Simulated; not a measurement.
SnS, space group Fm-3m: an equation of state with a fit, run with an electronic-structure code, Python API.

The script, `eos_sns.py`:
```python
"""Equation of state of SnS."""

import dft as az
import numpy as np

SMEARING = "fixed"
MESH = (6, 6, 6)

vectors0 = np.array([
    [0.0, 2.9, 2.9],
    [2.9, 0.0, 2.9],
    [2.9, 2.9, 0.0],
])
sites = [
    ("Sn", [0.5, 0.5, 0.5]),
    ("S", [0.0, 0.0, 0.0]),
]


def make_crystal(cell):
    crystal = az.Crystal(lattice=az.Lattice.of(cell))
    for symbol, position in sites:
        crystal = crystal.atom(symbol, position)
    return crystal

# uniform scaling of the cell
volumes, energies, pressures = [], [], []
for scale in np.linspace(0.9, 1.1, 9):
    cell = vectors0 * scale ** (1 / 3)
    calc = (
        make_crystal(cell).calculation()
        .functional(az.Functional.PBESOL)
        .pseudopotentials("paw")
        .basis(35 * az.Ry)
        .occupations(SMEARING)
        .kpoints(*MESH)
        .stress()
    )
    report = calc.run(threads=1, backend="cpu").report
    volumes.append(abs(np.linalg.det(cell)) / len(sites))
    energies.append(report["free_energy_ev"] / len(sites))
    pressures.append(np.trace(report["stress_gpa"]) / 3)
    print(f"V = {volumes[-1]:8.4f} A^3/atom  F = {energies[-1]:.5f} eV/atom  P = {pressures[-1]:8.3f} GPa")

# third-order Birch-Murnaghan: a cubic in V^(-2/3)
x = np.array(volumes) ** (-2 / 3)
poly = np.polynomial.Polynomial.fit(x, energies, 3).convert()
roots = poly.deriv().roots()
x0 = min((r.real for r in roots if abs(r.imag) < 1e-9 and poly.deriv(2)(r.real) > 0), key=lambda r: abs(r - x.mean()))
v0 = x0 ** -1.5
b0 = 4 / 9 * poly.deriv(2)(x0) * v0 ** (-7 / 3) * 160.21766
b1 = 4 + 2 / 3 * x0 * poly.deriv(3)(x0) / poly.deriv(2)(x0)
print(f"V0 = {v0:.4f} A^3/atom, B0 = {b0:.1f} GPa, dB/dP = {b1:.2f}")
```

Its results, one of them left out:

| V (Å³/atom) | F less the lowest row shown (meV/atom) |
| --- | --- |
| 21.950 | 20.57 |
| 22.560 | 6.56 |
| 23.170 | 0.01 |
| 23.779 | 0.00 |
| 24.389 | 5.70 |
| 24.999 | ? |
| 25.608 | 31.51 |
| 26.218 | 50.47 |
| 26.828 | 72.79 |

What is the missing energy at 24.999 Å³ an atom?

A third-order Birch-Murnaghan fit, E = E0 + (9 V0 B0 / 16) [(t - 1)³ B' + (t - 1)² (6 - 4t)] with t = (V0/V)^(2/3), through the 8 rows shown gives V0 = 23.473 Å³, B0 = 61.7 GPa, B' = 4.11 and E0 = -0.76 meV. At V = 24.999 Å³, t = 0.95887, and the fit interpolates to 16.41 meV. The run gave 16.41 meV, a miss of 0.00 meV.

What to keep in mind:
- For a gap this small the mesh is coarse, and bands can meet between its points.
- Pressure is positive in compression.
- The structure is a deposited one; some such entries were measured under pressure or heat, so a shift against it needn't be the functional's error alone.
- It ran for 8.6 s on 1 thread of Arm Neoverse V1, with other jobs on the host, peak memory 0.37 GiB.
